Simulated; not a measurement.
CdTe under strain

All numbers below come from an electronic-structure code, DFT PBEsol, scalar-relativistic, plane waves, PAW. Settings: 420 eV cutoff, 6×6×4 k-mesh, Gaussian smearing of 0.02 eV, no spin polarisation.

Starting point, cell and atoms relaxed:

```yaml
crystal:
  lattice:
    - [4.58439, 0.00000, 0.00000]
    - [-2.29219, 3.97019, 0.00000]
    - [0.00000, 0.00000, 7.51918]
  atoms:
    - { symbol: Cd, position: [0.33333, 0.66667, 0.00029] }
    - { symbol: Cd, position: [0.66667, 0.33333, 0.50029] }
    - { symbol: Te, position: [0.33333, 0.66667, 0.37471] }
    - { symbol: Te, position: [0.66667, 0.33333, 0.87471] }
```

Deformation: biaxial strain in the a-b plane, with the length and tilt of c and the atoms relaxed, all within the symmetry that the strain leaves. Energies are extrapolated to zero smearing. Stress is positive in compression, on the Cartesian axes of the cell above. Gaps are Kohn–Sham gaps over the whole zone.

Spin-orbit coupling is left out, which matters for the bands and energies of heavy elements.

Strains computed: -6.0, -4.0, -2.0, +2.0, +4.0, +6.0 %.

Q: At which strain does the energy stand 23.4 meV/atom over the relaxed crystal with σxx = -2.61, σyy = -2.61, σzz = 0.00 GPa?

A: +4.0 %. The gap there is 0.46 eV against 0.68 unstrained.

This wurtzite form isn't the usual stable structure of the compound.

Time and hardware: 14 of the runs behind this (inputs of 4 atoms) took 12 to 65 s of wall time each (median 50 s), on one thread of Arm Neoverse V1. Among them: PBEsol single point, 12 s; PBEsol cell relaxation (6 runs), 51 to 65 s each. The times give a sense of scale, and aren't a controlled comparison. The hosts were shared, so the times are rough. The program was a development build.
